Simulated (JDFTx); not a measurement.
Crystal: Ni.

```xyz
1
Lattice="0.0000 1.7376 1.7376 1.7376 0.0000 1.7376 1.7376 1.7376 0.0000" Properties=species:S:1:pos:R:3 pbc="T T T"
Ni    0.0000    0.0000    0.0000
```

Base run:

```yaml
Program: JDFTx 1.7.0 (patched build)
Functional: PBE
Potentials_or_basis: PseudoDojo-SR-PBE-0.5-standard with smoothed tails
Cutoff: 1333 eV
Density_cutoff: 5333 eV
k_mesh: 13 × 13 × 13
Occupations: fermi-dirac, width 0.05 eV
Spin: collinear spin, ferromagnetic start
Starting_moments: "[1.0] μB"
Fixed_moment: 4 μB
```

Its results: pressure 166.8 GPa; site moments Ni +2.96 μB.

Problem. The run is repeated on the same cell with these changes: fixed moment from 4 μB to 3 μB. What comes out?

Solution. Pressure 94.9 GPa; site moments Ni +2.40 μB.

Caveats: the moment is held away from its start; the pressure on the cell as given is tens of GPa; the total moment is fixed, so each spin has its own Fermi level.

Run times: of two timed runs behind this (PBE single point), the shorter took 55 s of wall time and the longer 59 s, on one thread of Intel Xeon 6975P-C (Granite Rapids). Launch command: `jdftx -c 1 -i Ni.in -o Ni.out`. The hosts were shared with other jobs.
